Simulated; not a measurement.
The cell comes from COD entry 1509319, which wasn't checked; take it as a given geometry.

Input and log of a run on AgF₂: DFT, PBE, all-electron LAPW, scalar-relativistic.

```yaml
crystal:
  lattice:
    - [3.34, 0.0, 0.0]
    - [0.0, 4.57, 0.0]
    - [-2.89432, 0.0, 4.62859]
  atoms:
    - { symbol: Ag, position: [0.0, 0.5, 0.5] }
    - { symbol: Ag, position: [0.0, 0.0, 0.0] }
    - { symbol: F, position: [0.27, 0.8, 0.8] }
    - { symbol: F, position: [0.73, 0.3, 0.7] }
    - { symbol: F, position: [0.73, 0.2, 0.2] }
    - { symbol: F, position: [0.27, 0.7, 0.3] }
kpoints:
  mp_grid: { grid: [7, 5, 5] }
  band_path:
    path:
      - [0.0, 0.0, 0.0]
      - [0.0, 0.5, 0.0]
      - [0.0, 0.5, 0.5]
      - [0.0, 0.0, 0.5]
      - [0.0, 0.0, 0.0]
      - [-0.5, 0.0, 0.5]
      - [-0.5, 0.5, 0.5]
      - [0.0, 0.5, 0.0]
      - [-0.5, 0.5, 0.0]
    npoints: 8
scf:
  occupations: { method: fermi_dirac, width: 0.01 }
hamiltonian:
  xc: pbe
  pseudopotentials: { kind: all_electron, lapw: { basis_error: 0.0005 } }
output:
  forces: true
  stress: true
  eigenvalues: true
  populations: true
  dos: { projected: true, de: 0.2, e_range: [-14, 8] }
```

What the program printed:

```
Ag: projections on atomic orbitals take those of the free atom 1s2 2s2 2p6 3s2 3p6 3d10 4s2 4p6 4d10 5s1, of charge +0.00 (hamiltonian.pseudopotentials.projection_atoms)
F: projections on atomic orbitals take those of the free atom 1s2 2s2 2p5, of charge +0.00 (hamiltonian.pseudopotentials.projection_atoms)
LAPW: plane waves up to 11.410 Å⁻¹, error target 5.0e-4 eV per atom; small_component_spin mean_spin; F in spheres of 0.880 Å, 9 of its electrons in bands, Dirac shells []; Ag in spheres of 1.072 Å, 37 of its electrons in bands, Dirac shells []
Engine: dft
Pseudopotentials: kind: all_electron
Pseudopotential: Ag, LAPW, valence charge 37, Koelling and Harmon's equation, gaussian nucleus
Pseudopotential: F, LAPW, valence charge 9, Koelling and Harmon's equation, gaussian nucleus
Functional definition: PBE
  parameter kappa = 0.804
  parameter beta = 0.06672455060314922
  exchange = pbe_x(kappa = kappa, mu = beta*pi^2/3)
  correlation = pbe_c(beta = beta)
Crystal: 6 atoms, lattice volume = 70.650 Å³
Basis set: ecut = 496.0117173920254 eV, 1773 PW (Γ), FFT grids on a1, a2, a1+a3, exchange–correlation at level 2
Bands: 66, of which v1, the nominal top of the filled ones, is band 55 counted from 1 (54 counted from 0)
Symmetry: 4 space group operations
Space group: P21/c (ITA 14), of the structure as read, at distance tolerance 4.1e-5 Å
k-points: 54 of 175
Non-local potential: Ag, projectors of the file, none
Non-local potential: F, projectors of the file, none
Initial density: superposition of atomic densities (chi_scale 0.1, normalization cell, long waves kept (reshape's long-wave potential 0.00 eV rms))
Initial wavefunctions: plane waves of lowest kinetic energy (no species holds an atomic orbital)
Functional: x = pbe(κ = 0.804, μ = 0.2195149727645171), c = pbe(β = 0.06672455060314922)
iter 1 solved again at ethr=5.74e-3 eV; its pass at ethr=1.00e-1 eV (dr2=6.31e0 eV) is discarded
SCF iter   1: F=—  HF=-300185.095075 eV  |F-HF|=—  |Δ(HF+E_count)|=         —  Δρ=9.10e-2  dr2=6.31e0  ethr=5.74e-3  ⟨swp⟩=2.0  Hψ=21085  notcnv=0
preconditioner: auto → LDOS  [insulator: Δε(μ)=0.026 eV  Ē_g=18.540 eV  σ=0.010 eV  W_gap=0.57  n_scr=30 (ndim 8)  ℏωp=31.2 eV  f_vac=0.226  D(μ)=1.85/eV (n_scr^D=10)  ε∞_Penn≈3.8  β→1.0]
iter 2 solved again at ethr=4.25e-4 eV; its pass at ethr=5.74e-3 eV (dr2=4.68e-1 eV) is discarded
SCF iter   2: F=—  HF=-300181.861037 eV  |F-HF|=—  |Δ(HF+E_count)|=    3.23e0  Δρ=2.77e-2  dr2=4.67e-1  ethr=4.25e-4  ⟨swp⟩=2.0  Hψ=18351  notcnv=0
preconditioner: auto → Resta (q_TF=auto, 2.937 Å⁻¹)  ε∞=4.1  [insulator: Δε(μ)=0.043 eV  Ē_g=17.777 eV  σ=0.010 eV  W_gap=0.78  n_scr=30 (ndim 8)  ℏωp=31.2 eV  f_vac=0.284  D(μ)=0.66/eV (n_scr^D=0)  ε∞_Penn≈4.1  β→0.5]
SCF iter   3: F=—  HF=-300181.339091 eV  |F-HF|=—  |Δ(HF+E_count)|=   5.22e-1  Δρ=6.77e-3  dr2=2.43e-2  ethr=4.25e-4  ⟨swp⟩=3.0  Hψ=11583  notcnv=0
SCF iter   4: F=—  HF=-300181.277610 eV  |F-HF|=—  |Δ(HF+E_count)|=         —  Δρ=7.97e-3  dr2=6.57e-2  ethr=2.21e-5  ⟨swp⟩=3.0  Hψ=11459  notcnv=0
the basis was enlarged: its passes take 1.2 MiB over the memory plan, 2 of 2 planned eigensolver slots
SCF iter   5: F=—  HF=-300181.259279 eV  |F-HF|=—  |Δ(HF+E_count)|=   1.83e-2  Δρ=2.11e-3  dr2=5.17e-3  ethr=2.21e-5  ⟨swp⟩=2.2  Hψ=10919  notcnv=0
SCF iter   6: F=—  HF=-300181.259031 eV  |F-HF|=—  |Δ(HF+E_count)|=   2.48e-4  Δρ=5.86e-4  dr2=4.32e-4  ethr=4.70e-6  ⟨swp⟩=2.0  Hψ=10859  notcnv=0
SCF iter   7: F=—  HF=-300181.259076 eV  |F-HF|=—  |Δ(HF+E_count)|=   4.46e-5  Δρ=1.40e-4  dr2=2.63e-5  ethr=3.93e-7  ⟨swp⟩=2.2  Hψ=10842  notcnv=0
SCF iter   8: F=—  HF=-300181.259093 eV  |F-HF|=—  |Δ(HF+E_count)|=   1.69e-5  Δρ=4.24e-5  dr2=1.77e-6  ethr=2.39e-8  ⟨swp⟩=3.0  Hψ=10865  notcnv=0
SCF iter   9: F=-300181.259094 eV  HF=-300181.259094 eV  |F-HF|=7.65e-8  |Δ(HF+E_count)|=   1.46e-6  Δρ=9.27e-6  dr2=6.59e-8  ethr=1.61e-9  ⟨swp⟩=3.0  Hψ=11067  notcnv=0
SCF 1 converged in 9 iterations: F = -300181.259094 eV  dr2 = 6.59e-8
NSCF: frozen V_eff on 65 k-points
SCF converged after 9 iterations
Free energy (F): -300181.259094 eV
Harris-Foulkes:  -300181.259094 eV  (|F-HF|=7.65e-8)
Internal energy: -300181.258861 eV  (E = F + TS)
E sigma→0 (E₀):  -300181.258978 eV
Entropy (-TS):   -0.000233 eV (-0.039 meV/atom)
Fermi energy:    10.822052 eV
--- Per-component energies (eV) ---
  E_band       = -21902.163424
  E_kinetic    = 313409.052530
  E_xc         = -9270.282360
  E_electrostatic = -604320.029031  (all electrons and nuclei)
  E_smearing   = -0.000233  (= −TS)
  E_closure    = 0.000000  (closes the sum)
  E_atoms      = -300163.897286  (free atoms, spherical and without spin; not in F)
  Σ components = -300181.259094   (vs F -300181.259094, Δ=0.00e0)
  Basis errors (estimates in eV, not in F): energy 2.5e-4 per atom: plane waves 2.3e-4 (1.3e-4 summed), levels above the bands 0.0e0, relativity 2.5e-8, radial functions 2.4e-5, core shells 3.3e-10; eigenvalues (radial functions only) 2.8e-6; not estimated: angular momenta, meshes, grids; target (lapw.basis_error) 5.0e-4; muffin-tin radii F 0.880 Å, Ag 1.072 Å
--- Forces (eV/Å), atoms counted from 1 ---
  atom   1  Ag     0.00000000     0.00000000     0.00000000
  atom   2  Ag     0.00000000     0.00000000     0.00000000
  atom   3  F      0.62432477     0.04229711     0.03955001
  atom   4  F     -0.62432477     0.04229711    -0.03955001
  atom   5  F     -0.62432477    -0.04229711    -0.03955001
  atom   6  F      0.62432477    -0.04229711     0.03955001
  max |Σ_I F_I| component: 1.11e-16 eV/Å
--- Stress (GPa, compression-positive) ---
       45.243690       0.000000      -6.652029
        0.000000      39.691474       0.000000
       -6.652029       0.000000      40.738963
  P = ⅓ Tr σ = 41.8914 GPa (418.914 kbar)
--- Band table (eV; the first three rows and the last of 54) ---
  k-point 0: bands = ["-668.6354", "-668.6354", "-644.4180", "-644.4180", "-644.4180", "-644.4180", "-542.4746", "-542.4746", "-542.4431", "-542.4431", "-542.2877", "-542.2877", "-343.6852", "-343.6852", "-343.6044", "-343.6044", "-343.5279", "-343.5279", "-343.5117", "-343.5117", "-343.4868", "-343.4868", "-80.5025", "-80.5017", "-44.2255", "-44.2220", "-44.1765", "-44.1685", "-43.6732", "-43.6727", "-13.7076", "-13.1226", "-12.8982", "-12.8819", "2.0225", "2.1090", "3.4415", "3.6633", "3.7431", "4.7428", "5.0445", "5.3930", "6.2040", "6.5151", "6.5352", "6.6527", "7.2285", "7.3547", "7.4175", "7.5412", "7.8055", "8.6849", "9.2306", "10.3739", "10.6479", "12.0478", "13.5665", "18.9377", "19.0322", "21.1705", "22.6178", "24.4661", "24.5248", "25.4929", "25.6880", "27.2315"]
  k-point 1: bands = ["-668.6354", "-668.6354", "-644.4180", "-644.4180", "-644.4180", "-644.4180", "-542.4746", "-542.4746", "-542.4431", "-542.4431", "-542.2877", "-542.2877", "-343.6852", "-343.6852", "-343.6044", "-343.6044", "-343.5279", "-343.5279", "-343.5117", "-343.5117", "-343.4868", "-343.4868", "-80.5024", "-80.5018", "-44.2250", "-44.2222", "-44.1759", "-44.1694", "-43.6732", "-43.6728", "-13.6390", "-13.1214", "-12.9598", "-12.9018", "2.2050", "2.3382", "3.5945", "3.7064", "3.7541", "4.5704", "4.6944", "5.1335", "5.7633", "5.9851", "6.3701", "6.7377", "7.5673", "7.5695", "7.6432", "7.8810", "7.9251", "8.9456", "9.1069", "10.2649", "10.5916", "11.8139", "14.0941", "18.3262", "19.2546", "21.2882", "23.0798", "23.6987", "24.1189", "26.0965", "26.1256", "27.6760"]
  k-point 2: bands = ["-668.6354", "-668.6354", "-644.4180", "-644.4180", "-644.4180", "-644.4180", "-542.4746", "-542.4746", "-542.4431", "-542.4431", "-542.2877", "-542.2877", "-343.6852", "-343.6852", "-343.6044", "-343.6044", "-343.5279", "-343.5279", "-343.5117", "-343.5117", "-343.4868", "-343.4868", "-80.5022", "-80.5020", "-44.2239", "-44.2228", "-44.1742", "-44.1717", "-43.6731", "-43.6729", "-13.4562", "-13.2315", "-13.0013", "-12.9518", "2.6965", "2.8962", "3.5408", "3.8093", "3.9618", "3.9779", "4.2537", "4.9368", "5.0372", "5.3623", "6.4127", "6.6160", "7.8190", "7.9562", "7.9813", "8.0904", "8.2160", "8.6992", "9.6943", "10.0368", "10.6125", "11.1945", "15.3769", "16.9180", "20.0772", "20.9527", "23.0987", "23.1541", "24.8624", "26.2657", "27.0546", "27.6948"]
  k-point 53: bands = ["-668.6354", "-668.6354", "-644.4180", "-644.4180", "-644.4180", "-644.4180", "-542.4746", "-542.4746", "-542.4431", "-542.4431", "-542.2877", "-542.2877", "-343.6852", "-343.6852", "-343.6044", "-343.6044", "-343.5279", "-343.5279", "-343.5117", "-343.5117", "-343.4868", "-343.4868", "-80.5015", "-80.5014", "-44.2241", "-44.2227", "-44.1833", "-44.1808", "-43.6784", "-43.6776", "-13.2235", "-13.1381", "-13.0599", "-13.0303", "2.8173", "2.9508", "3.4116", "3.4981", "3.6945", "4.0554", "4.8782", "4.9002", "5.4284", "5.6833", "6.3175", "6.4795", "7.5683", "7.7839", "7.8278", "7.9430", "8.4767", "8.6516", "8.7791", "9.0874", "10.7806", "11.2693", "18.2801", "19.5392", "20.0535", "20.7690", "21.8637", "22.0318", "23.0834", "23.5098", "25.7761", "26.6618"]
--- Löwdin populations: 6 sites ---
  site symbol       q [e]
     0     Ag     45.7784
     1     Ag     45.7784
     2      F      9.5589
     3      F      9.5589
     4      F      9.5589
     5      F      9.5589
  spilling = 0.001598 (of n_electrons = 130.000000)
```

The run behind this (6 atoms in its input) took 74 s on 2 threads (processor not recorded). The program was a development build.
